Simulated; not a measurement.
# Run on GdAg (Pm-3m) — spiral at q = 0

All numbers below come from DFT, PBE, all-electron LAPW, scalar-relativistic.

Command: `dft run input.yaml --threads 2 --pin off --max-ram 5120MiB --backend cpu --events-out ev --progress --plain --runs-dir out`

```yaml
crystal:
  lattice:
    - [3.653, 0.0, 0.0]
    - [0.0, 3.653, 0.0]
    - [0.0, 0.0, 3.653]
  atoms:
    - { symbol: Gd, position: [0.5, 0.5, 0.5], spin: 7.0, spin_axis: [1.0, 0.0, 0.0] }
    - { symbol: Ag, position: [0.0, 0.0, 0.0] }
magnetization:
  noncollinear: true
  spin_spiral: { q: [0.0, 0.0, 0.0] }
kpoints:
  mp_grid: { grid: [10, 10, 10] }
scf:
  occupations: { method: fermi_dirac, width: 0.1 }
hamiltonian:
  xc: pbe
  pseudopotentials: { kind: all_electron, lapw: { basis_error: 0.0005 } }
output:
  eigenvalues: false
```

Log:

```
settings of this run that can trade accuracy for cost: output.eigenvalues: false. Do not mix this run's numbers with those of runs without the same settings; the input reference describes each key
LAPW: plane waves up to 7.581 Å⁻¹, error target 5.0e-4 eV per atom; small_component_spin mean_spin; Ag in spheres of 1.552 Å, 19 of its electrons in bands, Dirac shells []; Gd in spheres of 1.612 Å, 34 of its electrons in bands, Dirac shells [] (how accurate: hamiltonian.pseudopotentials.lapw.basis_error, Limitations)
band count auto-derived: 66 (N_el = 53.0; filled up to band 53; 64 by the electrons, moments and atoms)
Engine: dft
Pseudopotentials: kind: all_electron
Pseudopotential: Gd, LAPW, valence charge 34, lapw/all_electron/scalar/gaussian/Gd, Koelling and Harmon's equation, gaussian nucleus
Pseudopotential: Ag, LAPW, valence charge 19, lapw/all_electron/scalar/gaussian/Ag, Koelling and Harmon's equation, gaussian nucleus
Functional definition: PBE
  parameter kappa = 0.804
  parameter beta = 0.06672455060314922
  exchange = pbe_x(kappa = kappa, mu = beta*pi^2/3)
  correlation = pbe_c(beta = beta)
Crystal: 2 atoms, lattice volume = 48.747 Å³
Basis set: ecut = 218.95198887936834 eV, 365 PW (Γ), exchange–correlation at level 2
Bands: 66, of which v1, the nominal top of the filled ones, is band 53 counted from 1 (52 counted from 0)
Symmetry: 48 space group operations
k-points: 56 of 1000
Spin spiral: q = (0, 0, 0) of the reciprocal vectors; moments are told in the frame that turns with it, a site's in that at the site
Non-local potential: Gd, projectors of the file, none
Non-local potential: Ag, projectors of the file, none
Initial density: superposition of atomic densities (chi_scale 0.1, normalization cell)
Starting moments: Σ|m| = 7 μB on 1 of 2 sites
Initial wavefunctions: plane waves of lowest kinetic energy (no species holds an atomic orbital)
Functional: x = pbe(κ = 0.804, μ = 0.2195149727645171), c = pbe(β = 0.06672455060314922)
iter 1 solved again at ethr=3.07e-3 eV; its pass at ethr=1.00e-1 eV (dr2=1.62e0 eV) is discarded
SCF iter   1: F=—  HF=-451351.533191 eV  |F-HF|=—  |Δ(HF+E_count)|=         —  Δρ=3.88e-2  dr2=1.62e0  dr2_m=1.40e-1  ethr=3.07e-3  |M|=5.97e0 ∫|m|=5.98e0 μB  β_m=0.30  ⟨swp⟩=2.0  Hψ=23526  notcnv=0
preconditioner: auto → Kerker (q_TF=auto, 2.767 Å⁻¹)  [metal: Δε(μ)=0.003 eV  Ē_g=8.776 eV  σ=0.100 eV  W_gap=0.01  n_scr=18 (ndim 8)  ℏωp=27.6 eV  f_vac=0.000  D(μ)=9.63/eV (n_scr^D=178)]
spin=Noncollinear: Kerker preconditioning applied to the charge; magnetization (m_x, m_y, m_z) channels mix plain (no charge-response kernel on spin).
SCF iter   2: F=—  HF=-451353.325085 eV  |F-HF|=—  |Δ(HF+E_count)|=    1.79e0  Δρ=3.99e-2  dr2=1.75e0  dr2_m=6.07e-3  ethr=3.06e-3  |M|=6.70e0 ∫|m|=6.70e0 μB  β_m=0.30  ⟨swp⟩=3.0  Hψ=12214  notcnv=0
SCF iter   3: F=—  HF=-451350.437382 eV  |F-HF|=—  |Δ(HF+E_count)|=    2.89e0  Δρ=1.63e-2  dr2=2.29e-1  dr2_m=2.98e-2  ethr=3.06e-3  |M|=7.20e0 ∫|m|=7.21e0 μB  β_m=1.00  ⟨swp⟩=2.0  Hψ=10977  notcnv=0
SCF iter   4: F=—  HF=-451350.310556 eV  |F-HF|=—  |Δ(HF+E_count)|=   1.27e-1  Δρ=1.07e-2  dr2=1.17e-1  dr2_m=2.06e-4  ethr=4.32e-4  |M|=7.26e0 ∫|m|=7.26e0 μB  β_m=1.00  ⟨swp⟩=2.0  Hψ=11349  notcnv=0
SCF iter   5: F=—  HF=-451350.618914 eV  |F-HF|=—  |Δ(HF+E_count)|=         —  Δρ=3.11e-2  dr2=3.84e-1  dr2_m=1.08e-1  ethr=2.21e-4  |M|=6.30e0 ∫|m|=6.31e0 μB  β_m=0.30  ⟨swp⟩=2.9  Hψ=11746  notcnv=0
the basis was enlarged: its passes take 18.5 MiB over the memory plan, 2 of 2 planned eigensolver slots
[...]
SCF iter  11: F=—  HF=-451350.240227 eV  |F-HF|=—  |Δ(HF+E_count)|=   5.77e-3  Δρ=2.66e-3  dr2=1.99e-4  dr2_m=7.88e-4  ethr=3.76e-7  |M|=7.19e0 ∫|m|=7.20e0 μB  β_m=0.32  ⟨swp⟩=2.1  Hψ=19311  notcnv=0
SCF iter  12: F=—  HF=-451350.240217 eV  |F-HF|=—  |Δ(HF+E_count)|=   9.88e-6  Δρ=2.12e-3  dr2=8.23e-5  dr2_m=5.00e-4  ethr=3.75e-7  |M|=7.19e0 ∫|m|=7.19e0 μB  β_m=0.42  ⟨swp⟩=2.2  Hψ=11711  notcnv=0
SCF iter  13: F=—  HF=-451350.239800 eV  |F-HF|=—  |Δ(HF+E_count)|=   4.17e-4  Δρ=1.39e-3  dr2=4.23e-5  dr2_m=2.17e-4  ethr=1.55e-7  |M|=7.19e0 ∫|m|=7.19e0 μB  β_m=0.65  ⟨swp⟩=2.2  Hψ=11717  notcnv=0
SCF iter  14: F=—  HF=-451350.239080 eV  |F-HF|=—  |Δ(HF+E_count)|=   7.20e-4  Δρ=3.68e-4  dr2=1.57e-5  dr2_m=1.51e-5  ethr=7.99e-8  |M|=7.21e0 ∫|m|=7.21e0 μB  β_m=0.82  ⟨swp⟩=3.0  Hψ=12265  notcnv=0
SCF iter  15: F=—  HF=-451350.239045 eV  |F-HF|=—  |Δ(HF+E_count)|=   3.51e-5  Δρ=5.70e-5  dr2=3.53e-6  dr2_m=3.07e-7  ethr=2.96e-8  |M|=7.21e0 ∫|m|=7.22e0 μB  β_m=0.86  ⟨swp⟩=2.2  Hψ=11714  notcnv=0
SCF iter  16: F=—  HF=-451350.239044 eV  |F-HF|=—  |Δ(HF+E_count)|=   6.64e-7  Δρ=3.28e-5  dr2=4.59e-7  dr2_m=1.20e-7  ethr=6.67e-9  |M|=7.21e0 ∫|m|=7.22e0 μB  β_m=0.93  ⟨swp⟩=2.0  Hψ=11700  notcnv=0
SCF iter  17: F=—  HF=-451350.239044 eV  |F-HF|=—  |Δ(HF+E_count)|=   3.23e-7  Δρ=1.77e-5  dr2=1.87e-7  dr2_m=3.52e-8  ethr=8.66e-10  |M|=7.21e0 ∫|m|=7.22e0 μB  β_m=0.96  ⟨swp⟩=2.0  Hψ=11699  notcnv=0
SCF iter  18: F=-451350.239044 eV  HF=-451350.239044 eV  |F-HF|=4.49e-8  |Δ(HF+E_count)|=   1.95e-7  Δρ=4.61e-6  dr2=2.89e-8  dr2_m=7.84e-11  ethr=3.52e-10  |M|=7.21e0 ∫|m|=7.22e0 μB  ⟨swp⟩=2.0  Hψ=11699  notcnv=0
SCF 1 converged in 18 iterations: F = -451350.239044 eV  dr2 = 2.89e-8
WARN: this state was not checked for a lower one beside it: the run's test of it (scf.lower_state_search) could not run behind this SCF: none is made under non-collinear spin (noncollinear)
SCF converged after 18 iterations
Magnetization: |M| = 7.2126 μB,  M = (+7.2126, +0.0000, +0.0000) μB
Absolute magnetization: 7.2173 μB (∫|m|)
  site 0: m = (+7.0635, +0.0000, +0.0000) μB, |m| = 7.0635 μB  (R = 1.61 Å)
  site 1: m = (+0.0369, +0.0000, +0.0000) μB, |m| = 0.0369 μB  (R = 1.55 Å)
Free energy (F): -451350.239044 eV
Harris-Foulkes:  -451350.239044 eV  (|F-HF|=4.49e-8)
Internal energy: -451350.152917 eV  (E = F + TS)
E sigma→0 (E₀):  -451350.195980 eV
Entropy (-TS):   -0.086126 eV (-43.063 meV/atom)
Fermi energy:    16.507353 eV
--- Per-component energies (eV) ---
  E_band       = -2969.328774
  E_kinetic    = 484623.046724
  E_xc         = -10871.505641
  E_electrostatic = -925101.694001  (all electrons and nuclei)
  E_smearing   = -0.086126  (= −TS)
  E_closure    = 0.000000  (closes the sum)
  E_atoms      = -451332.763360  (free atoms, spherical and without spin; not in F)
  Σ components = -451350.239044   (vs F -451350.239044, Δ=0.00e0)
  Basis errors (estimates in eV, not in F): energy 1.5e-4 per atom: plane waves 1.1e-4 (5.8e-5 summed), levels above the bands 5.8e-13, relativity 2.8e-8, radial functions 4.0e-5, core shells 8.8e-8; eigenvalues (radial functions only) 8.5e-7; not estimated: angular momenta, meshes, grids; target (lapw.basis_error) 5.0e-4; muffin-tin radii Ag 1.552 Å, Gd 1.612 Å
settings of this run that can trade accuracy for cost: output.eigenvalues: false. Do not mix this run's numbers with those of runs without the same settings; the input reference describes each key
```

Site moments (μB): Gd1 7.06, Ag2 0.04. Cell moment 7.21 μB in the turning frame.

Without U a semilocal functional puts the f levels too near the Fermi level, which can change moments and the order of magnetic states; site and cell moments are spin moments. Spin–orbit coupling is left out although heavy atoms are present. In at least one run the program's final test of stability wasn't made or came to no verdict. With open f shells a run can end in a state that isn't the lowest. None of this fixes the real material's magnetic order: only patterns that fit the cell were computed, without spin fluctuations and on one mesh and smearing, with a functional that can overstate moments.

It took 3.6 min on 2 threads of Arm Neoverse V1, with other jobs on the host, peak memory 0.95 GiB.
